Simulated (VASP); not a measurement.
Wanted: the native input for a VASP 6.6.1 run.

```
Task                   : relaxation of cell and atoms
Functional             : PBE
Potentials or basis    : VASP PAW PBE potentials, release 64 (Mg, Cd)
Cutoff                 : 520 eV
k mesh                 : 7 × 11 × 7
Occupations            : gaussian, width 0.1 eV
Spin                   : no spin polarisation
Further INCAR settings : ALGO = Normal; EDIFF = 1e-07; IBRION = 2; POTIM = 0.3; EDIFFG = -0.005; NSW = 60; ISIF = 3
```

The structure of MgCd lies in POSCAR:

```
MgCd                                    
1.0
    5.0949032678      0.0000000000     -0.0000000000
    0.0000000000      3.1901029321      0.0000000000
    0.0000000000      0.0000000000      5.3187346194
  Mg              Cd            
     2     2
Direct
     0.2500000000000000    0.5000000000000000    0.6820636587897156
     0.7500000000000000    0.5000000000000000    0.3179363412102844
     0.2500000000000000    0.0000000000000000    0.1805284027055130
     0.7500000000000000    0.0000000000000000    0.8194715972944869
```

These files were run (other wordings do the same):

INCAR

```
SYSTEM = MgCd
  ALGO = Normal
  EDIFF = 1E-7
  EDIFFG = -0.005
  ENCUT = 520
  GGA = PE
  IBRION = 2
  ISIF = 3
  ISMEAR = 0
  LASPH = .TRUE.
  LCHARG = .FALSE.
  LREAL = .FALSE.
  LWAVE = .FALSE.
  NELM = 120
  NSW = 60
  POTIM = 0.3
  PREC = Accurate
  SIGMA = 0.1
```

KPOINTS

```
k-points
0
G
  7 11 7
  0 0 0
```

Potentials or basis: VASP PAW PBE potentials, release 64 (Mg, Cd).

The run is started by

```bash
$ cat potpaw_PBE.64/Mg/POTCAR potpaw_PBE.64/Cd/POTCAR > POTCAR
$ mpirun -np 1 vasp_std > vasp.out
```

Results of the run:

The relaxed volume is 21.61 Å³/atom, the relaxed cell is a = 5.091 Å, b = 3.190 Å, c = 5.322 Å, α = 90.00°, β = 90.00°, γ = 90.00° and the space group after relaxing (to 0.05 Å) is Pmma (No. 51). The energy gained by relaxing is 0.0 meV/atom and the ionic steps are 10. The pressure after relaxing is 0.0 GPa and the band gap on the k mesh is none (metal or under the smearing width).

Wall time 5 min on 1 thread of Intel(R) Xeon(R) 6975P-C (Granite Rapids) (shared host), peak memory 0.29 GiB.
